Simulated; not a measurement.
## Calculated In-115 NMR of the central transition for InBiO3

Cell: a Materials Project structure (computed, not necessarily an observed phase), atoms as given.

```yaml
crystal:
  lattice:
    - [6.05482, 0.00000, 0.00000]
    - [0.00000, 5.71046, 0.00000]
    - [0.00000, 0.00000, 8.41845]
  atoms:
    - { symbol: In, position: [0.50058, 0.99951, 0.48480] }
    - { symbol: In, position: [0.49942, 0.00049, 0.98480] }
    - { symbol: In, position: [0.99942, 0.49951, 0.98480] }
    - { symbol: In, position: [0.00058, 0.50049, 0.48480] }
    - { symbol: Bi, position: [0.93883, 0.99832, 0.20697] }
    - { symbol: Bi, position: [0.43883, 0.50168, 0.20697] }
    - { symbol: Bi, position: [0.56117, 0.49832, 0.70697] }
    - { symbol: Bi, position: [0.06117, 0.00168, 0.70697] }
    - { symbol: O, position: [0.79293, 0.80222, 0.56508] }
    - { symbol: O, position: [0.44913, 0.11629, 0.74239] }
    - { symbol: O, position: [0.55087, 0.88371, 0.24239] }
    - { symbol: O, position: [0.16189, 0.15917, 0.47106] }
    - { symbol: O, position: [0.33811, 0.65917, 0.97106] }
    - { symbol: O, position: [0.66189, 0.34083, 0.47106] }
    - { symbol: O, position: [0.83811, 0.84083, 0.97106] }
    - { symbol: O, position: [0.05087, 0.61629, 0.24239] }
    - { symbol: O, position: [0.20706, 0.19778, 0.06508] }
    - { symbol: O, position: [0.29294, 0.69778, 0.56508] }
    - { symbol: O, position: [0.94913, 0.38371, 0.74239] }
    - { symbol: O, position: [0.70707, 0.30222, 0.06508] }
```

Sites (sets of like atoms) are named by element and the number of their first atom in this list.

Computed with an electronic-structure code: DFT, r2SCAN, plane waves and PAW, scalar-relativistic, 500 eV cutoff, Γ-centred 4×4×3 k-points, Fermi–Dirac smearing 0.02 eV.

In-115 has I = 9/2 and Q = 772.0 mb (Pyykkö 2018); at 16.4 T its Larmor frequency is ν₀ = 153.9 MHz (from the bare nuclear moment; shielding lowers the observed one by a per cent or two). Only the quadrupole interaction is simulated: positions count from each site's isotropic chemical shift, and shift anisotropy, dipolar and J coupling are left out.

(1) What does the In-115 spectrum (static powder) show for each site?

## Answers

(1) 

```json
{"site": "In", "first shell": "6 O at 2.17–2.29 Å", "C_Q (MHz)": "52.0", "η": "0.43", "P_Q (MHz)": "53.6", "δ_QIS (ppm)": "-168", "breadth (kHz)": "176"}
```

δ_QIS = −(ν_Q²/30ν₀²)[I(I+1) − 3/4](1 + η²/3) × 10⁶ ppm with ν_Q = 3|C_Q|/[2I(2I−1)]; it falls as 1/B₀² in ppm, and the breadth as 1/B₀ in kHz.

At this cell the r2SCAN pressure is -5 GPa, so with r2SCAN the cell would shrink if it were relaxed. The entry's cell may itself be off. The largest force is 0.4 eV/Å, so the atoms aren't at the calculated equilibrium and relaxing them would move these values. Without spin–orbit coupling (the program notes it for In) the gradients can shift by some per cent, and by up to a factor of two, as the program warns.

Hardware: 1 thread of Intel Xeon Platinum 8559C (Emerald Rapids) (x86_64; 2 cores open to the job, memory cap 2.5 GiB, no GPU), a shared host with a load of 0.5 a core. Wall time 79 s, CPU time 79 s, peak memory 1.3 GiB.
